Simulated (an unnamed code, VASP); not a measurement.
**Two plane-wave programs on HgS**

INCAR

```
ALGO = Fast
EDIFF = 1E-7
ENCUT = 520
GGA = PE
ISIF = 2
ISMEAR = 0
LASPH = True
LCHARG = False
LREAL = False
LWAVE = False
NBANDS = 16
NELM = 60
PREC = Accurate
SIGMA = 0.028000000000000004
```

Contents of KPOINTS:

```
k-points
0
Gamma
  8 8 8
```

File POSCAR:

```
HgS
1.0
    0.0000000000      2.9258500000      2.9258500000
    2.9258500000      0.0000000000      2.9258500000
    2.9258500000      2.9258500000      0.0000000000
Hg S
1 1
Direct
    0.0000000000      0.0000000000      0.0000000000
    0.7500000000      0.7500000000      0.7500000000
```

File input.yaml:

```yaml
crystal:
  lattice:
    - [0.0, 2.92585, 2.92585]
    - [2.92585, 0.0, 2.92585]
    - [2.92585, 2.92585, 0.0]
  atoms:
    - { symbol: Hg, position: [0.0, 0.0, 0.0] }
    - { symbol: S, position: [0.75, 0.75, 0.75] }
hamiltonian:
  xc: pbe
  pseudopotentials: { kind: paw }
kpoints:
  mp_grid: { grid: [8, 8, 8] }
scf:
  occupations: { method: gaussian, width: 0.028 }
output:
  forces: true
  stress: true
  eigenvalues: true
```

Measurements of this composition are mostly on another form, of space group No. 152.

Alike in both runs: task single point; functional PBE; k mesh 8 × 8 × 8; occupations gaussian, width 0.028 eV; no spin polarisation.

|  | VASP | unnamed code |
| --- | --- | --- |
| version | VASP 6.6.1 | unnamed code |
| potentials or method | VASP PAW PBE potentials, release 64 (Hg, S) | unnamed-code PAW |
| plane-wave cutoff (eV) | 520 | 420 |
| valence electrons in the cell | 18 | 26 |

|  | VASP | unnamed code | unnamed code less VASP |
| --- | --- | --- | --- |
| gap on the k mesh at the Fermi level (eV) | none | none | - |
| pressure (GPa) | 4.6 | 4.3 | -0.32 |

A gap of «none» marks a metal or a gap that the smearing closes. The two sets of potentials don't hold the same shells in valence.

The runs have no spin-orbit coupling, so splittings on Hg are missing.

How long it took:

- unnamed code: 1.9 s of wall time on 2 threads of an Intel Xeon at 2.5 GHz (Skylake/Cascade Lake), started by `dft run input.yaml --threads 2 --pin off --max-ram 5632MiB --backend cpu --events-out ev --progress --plain --runs-dir out`.

Each run was timed once on a shared host, so it is rough. A time includes anything else that the run computed. The unnamed code was a development build.
